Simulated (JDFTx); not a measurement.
# WN2 (R-3m) in JDFTx: reference runs

How does WN2 come out in PBEsol? The cell is run as given.

Everything below comes from runs of JDFTx 1.7.0 (patched build). Logs are shortened: lines on timing, memory, paths and dates and some standing lists are left out, and cuts for length are marked. The log counts tension as positive stress, the text compression.

## Step 1: The structure

It takes space group R-3m (No. 166, trigonal). Conventional cell: a = 2.890 Å, b = 2.890 Å, c = 16.400 Å, α = 90.00°, β = 90.00°, γ = 120.00°. W (site symmetry -3m) is surrounded by 6 W at 2.89 Å and 8 N at 2.90 to 3.06 Å. N (site symmetry 3m) is surrounded by 3 N at 1.70 Å.

## Step 2: Single point, PBEsol

The input, WN2.in:

```
lattice \
    2.7306542501    -2.7306542501     0.0000000000 \
    1.5765439664     1.5765439664    -3.1530879328 \
   10.3305028147    10.3305028147    10.3305028147
coords-type Lattice
ion W      0.0000000000     0.0000000000     0.0000000000 1
ion N      0.8230000000     0.8230000000     0.8230000000 1
ion N      0.1770000000     0.1770000000     0.1770000000 1

ion-species pseudo/W.upf
ion-species pseudo/N.upf
elec-cutoff 42 336
elec-ex-corr gga-PBEsol
kpoint-folding 11 11 11
elec-smearing Fermi 0.0018374661
elec-n-bands 18
electronic-SCF nIterations 100 energyDiffThreshold 1e-09
electronic-minimize nIterations 30 energyDiffThreshold 1e-7
converge-empty-states yes
forces-output-coords Cartesian

dump-name run.$VAR
dump End Ecomponents EigStats BandEigs Kpoints Forces Stress
```

Potentials or basis: PseudoDojo-SR-PBEsol-0.4.1-standard with smoothed tails.

On the command line:

```sh
$ jdftx -c 1 -i WN2.in -o WN2.out
```

Output:

```text
*************** JDFTx 1.7.0 (patched build) ***************

Input parsed successfully to the following command list (including defaults):
[... the input with its defaults ...]

---------- Setting up symmetries ----------

Non-trivial transmission matrix:
[   1   0   0  ]
[  -1   1   0  ]
[   0  -1   1  ]
with reduced lattice vectors:
[      5.461309     -2.730654      0.000000  ]
[      0.000000      4.729632     -3.153088  ]
[      0.000000      0.000000     10.330503  ]

Found 12 point-group symmetries of the bravais lattice
Found 12 space-group symmetries with basis
Applied RMS atom displacement 0 bohrs to make symmetries exact.

---------- Initializing the Grid ----------
R =
[      2.73065     -2.73065            0  ]
[      1.57654      1.57654     -3.15309  ]
[      10.3305      10.3305      10.3305  ]
unit cell volume = 266.837
G =
[    1.15049   0.664236   0.202739  ]
[   -1.15049   0.664236   0.202739  ]
[ 3.56977e-17   -1.32847   0.202739  ]
Minimum fftbox size, Smin = [  92  92  92  ]
Chosen fftbox size, S = [  96  96  96  ]

---------- Initializing tighter grid for wavefunction operations ----------
R =
[      2.73065     -2.73065            0  ]
[      1.57654      1.57654     -3.15309  ]
[      10.3305      10.3305      10.3305  ]
unit cell volume = 266.837
G =
[    1.15049   0.664236   0.202739  ]
[   -1.15049   0.664236   0.202739  ]
[ 3.56977e-17   -1.32847   0.202739  ]
Minimum fftbox size, Smin = [  64  64  64  ]
Chosen fftbox size, S = [  64  64  64  ]

---------- Exchange Correlation functional ----------
Initalized PBEsol GGA exchange.
Initalized PBEsol GGA correlation.

---------- Setting up pseudopotentials ----------
Width of ionic core gaussian charges (only for fluid interactions / plotting) set to 0

Reading pseudopotential file 'pseudo/W.upf':
  'W' pseudopotential, 'PBESOL' functional
  Generated using ONCVPSP code by D. R. Hamann
  14 valence electrons, 4 orbitals, 8 projectors, 1001 radial grid points, with lMax = 3
    5S    l: 0   occupation:  2.0   eigenvalue: -2.907164
    5P    l: 1   occupation:  6.0   eigenvalue: -1.588366
    5D    l: 2   occupation:  4.0   eigenvalue: -0.165815
    6S    l: 0   occupation:  2.0   eigenvalue: -0.211168
  Core radius for overlap checks: 2.00 bohrs.

Reading pseudopotential file 'pseudo/N.upf':
  'N' pseudopotential, 'PBESOL' functional
  Generated using ONCVPSP code by D. R. Hamann
  5 valence electrons, 2 orbitals, 4 projectors, 1001 radial grid points, with lMax = 1
    2S    l: 0   occupation:  2.0   eigenvalue: -0.678237
    2P    l: 1   occupation:  3.0   eigenvalue: -0.258576
  Core radius for overlap checks: 1.31 bohrs.

Initialized 2 species with 3 total atoms.

Folded 1 k-points by 11x11x11 to 1331 k-points.

---------- Setting up k-points, bands, fillings ----------
Reduced to 146 k-points under symmetry.
Computing the number of bands and number of electrons
Calculating initial fillings.
nElectrons:  24.000000   nBands: 18   nStates: 146

----- Setting up reduced wavefunction bases (one per k-point) -----
average nbasis = 3469.150 , ideal nbasis = 3469.073

---------- Setting up ewald sum ----------
Optimum gaussian width for ewald sums = 2.360671 bohr.
Real space sum over 2197 unit cells with max indices [  6  6  6  ]
Reciprocal space sum over 4913 terms with max indices [  8  8  8  ]

---------- Allocating electronic variables ----------
Initializing wave functions:  linear combination of atomic orbitals
W pseudo-atom occupations:   s ( 2 2 )  p ( 6 )  d ( 4 )
N pseudo-atom occupations:   s ( 2 )  p ( 3 )
	FillingsUpdate:  mu: +0.443338595  nElectrons: 24.000000
LCAOMinimize: Iter:   0  F: -88.5878664246514802  |grad|_K:  1.833e-03  alpha:  1.000e+00
	FillingsUpdate:  mu: +0.450601319  nElectrons: 24.000000
LCAOMinimize: Iter:   1  F: -88.5957409425410702  |grad|_K:  6.090e-04  alpha:  7.868e-02  linmin: -5.027e-02  cgtest:  3.812e-01
LCAOMinimize: Encountered beta<0, resetting CG.
[... 13 lines of inner loops ...]
LCAOMinimize: 	Predicted alpha/alphaT>3.000000, increasing alphaT to 4.528813e-01.
	FillingsUpdate:  mu: +0.449166381  nElectrons: 24.000000
LCAOMinimize: Iter:   7  F: -88.6015405046589137  |grad|_K:  1.173e-07  alpha:  8.010e-01  linmin: -9.348e-04  cgtest:  6.171e-02
LCAOMinimize: Converged (|Delta F|<1.000000e-06 for 2 iters).

-------- Electronic minimization -----------
Will mix electronic density at each iteration.
	FillingsUpdate:  mu: +0.449166381  nElectrons: 24.000000
	FillingsUpdate:  mu: +0.438067119  nElectrons: 24.000000
SCF: Cycle:  0   F: -88.683876960679370   dF: -8.234e-02   |Residual|: 8.426e-02   |deigs|: 1.174e-02
	FillingsUpdate:  mu: +0.431535659  nElectrons: 24.000000
SCF: Cycle:  1   F: -88.686367312400151   dF: -2.490e-03   |Residual|: 4.500e-02   |deigs|: 1.019e-02
	FillingsUpdate:  mu: +0.428919213  nElectrons: 24.000000
SCF: Cycle:  2   F: -88.683753291499855   dF: +2.614e-03   |Residual|: 3.113e-02   |deigs|: 6.776e-03
	FillingsUpdate:  mu: +0.427591200  nElectrons: 24.000000
SCF: Cycle:  3   F: -88.687946552372566   dF: -4.193e-03   |Residual|: 7.043e-03   |deigs|: 3.800e-03
	FillingsUpdate:  mu: +0.428719638  nElectrons: 24.000000
SCF: Cycle:  4   F: -88.688004189919312   dF: -5.764e-05   |Residual|: 3.044e-03   |deigs|: 1.666e-03
	FillingsUpdate:  mu: +0.428532900  nElectrons: 24.000000
SCF: Cycle:  5   F: -88.688007087715391   dF: -2.898e-06   |Residual|: 5.369e-04   |deigs|: 3.195e-04
	FillingsUpdate:  mu: +0.428520889  nElectrons: 24.000000
SCF: Cycle:  6   F: -88.688007328118687   dF: -2.404e-07   |Residual|: 2.801e-04   |deigs|: 3.296e-05
	FillingsUpdate:  mu: +0.428501678  nElectrons: 24.000000
SCF: Cycle:  7   F: -88.688007410173128   dF: -8.205e-08   |Residual|: 1.072e-04   |deigs|: 4.462e-05
	FillingsUpdate:  mu: +0.428516423  nElectrons: 24.000000
SCF: Cycle:  8   F: -88.688007444867196   dF: -3.469e-08   |Residual|: 4.753e-05   |deigs|: 2.349e-05
	FillingsUpdate:  mu: +0.428523382  nElectrons: 24.000000
SCF: Cycle:  9   F: -88.688007453777416   dF: -8.910e-09   |Residual|: 2.296e-05   |deigs|: 1.214e-05
	FillingsUpdate:  mu: +0.428520574  nElectrons: 24.000000
SCF: Cycle: 10   F: -88.688007457532791   dF: -3.755e-09   |Residual|: 1.326e-05   |deigs|: 5.152e-06
	FillingsUpdate:  mu: +0.428518924  nElectrons: 24.000000
SCF: Cycle: 11   F: -88.688007458810546   dF: -1.278e-09   |Residual|: 5.321e-06   |deigs|: 3.037e-06
	FillingsUpdate:  mu: +0.428519161  nElectrons: 24.000000
SCF: Cycle: 12   F: -88.688007459223357   dF: -4.128e-10   |Residual|: 3.477e-06   |deigs|: 1.525e-06
	FillingsUpdate:  mu: +0.428518938  nElectrons: 24.000000
SCF: Cycle: 13   F: -88.688007459373225   dF: -1.499e-10   |Residual|: 8.369e-07   |deigs|: 1.193e-06
SCF: Converged (|Delta E|<1.000000e-09 for 2 iters).

Setting wave functions to eigenvectors of Hamiltonian
Converging empty states (this may take a while): |deigs|: 2.588e-06

# Stress tensor in Cartesian coordinates [Eh/a0^3]:
[  0.000892983            0            0  ]
[            0  0.000892983            0  ]
[            0            0  0.000687849  ]

# Ionic positions in lattice coordinates:
ion W   0.000000000000000   0.000000000000000   0.000000000000000 1
ion N   0.823000000000000   0.823000000000000   0.823000000000000 1
ion N   0.177000000000000   0.177000000000000   0.177000000000000 1

# Forces in Cartesian coordinates:
force W  -0.000000000000000  -0.000000000000000  -0.000000000000000 1
force N  -0.000000000000000   0.000000000000000  -0.005315504359295 1
force N  -0.000000000000000  -0.000000000000000   0.005315504359295 1

# Energy components:
   Eewald =      -69.4372726505628606
       EH =       14.8095541285192152
     Eloc =      -63.6062440150677801
      Enl =       11.3381231818870578
      Exc =      -22.0246379958088063
 Exc_core =        7.5117182428342320
       KE =       32.7214118211483651
-------------------------------------
     Etot =      -88.6873472870505850
       TS =        0.0006601723226434
-------------------------------------
        F =      -88.6880074593732246

IonicMinimize: Iter:   0  F: -88.688007459373225  |grad|_K:  2.506e-03
IonicMinimize: None of the convergence criteria satisfied after 0 iterations.

#--- Lowdin population analysis ---
# oxidation-state W +0.390
# oxidation-state N -0.126 -0.126

Dumping 'run.eigStats' ...
	eMin: -2.309174 at state 0 ( [ +0.000000 +0.000000 +0.000000 ] spin 0 )
	HOMO: +0.428478 at state 50 ( [ +0.090909 +0.181818 -0.454545 ] spin 0 )
	mu  : +0.428519
	LUMO: +0.428525 at state 94 ( [ +0.181818 +0.272727 +0.272727 ] spin 0 )
	eMax: +0.688348 at state 110 ( [ +0.181818 +0.454545 -0.272727 ] spin 0 )
	HOMO-LUMO gap: +0.000047
	Optical gap  : +0.010824 at state 57 ( [ +0.090909 +0.272727 +0.454545 ] spin 0 )
Done!
```

Wall time 18 min (1 thread of AMD EPYC 7R43 (Zen 3), shared host); peak memory 0.62 GiB.

Results:

| Quantity | Value |
| --- | --- |
| Free energy | -2413.3236 eV |
| Pressure | -24.3 GPa |
| Largest force | 0.273 eV/Å |
| Band gap on the k mesh | none (metal or under the smearing width) |
| Loewdin charges | W +0.39; N -0.13 e |

Forces in eV/Å, atoms in the order of the input:
```
W    0.000  0.000  0.000
N    0.000  0.000 -0.273
N    0.000  0.000  0.273
```

Stress tensor (GPa, compression positive):
```
-26.27   0.00   0.00
  0.00 -26.27   0.00
  0.00   0.00 -20.24
```

Caveat: so large a pressure means that the cell lies far from this level's equilibrium, or that cutoff or potentials fall short. The run has no spin-orbit coupling, so splittings on W are missing.
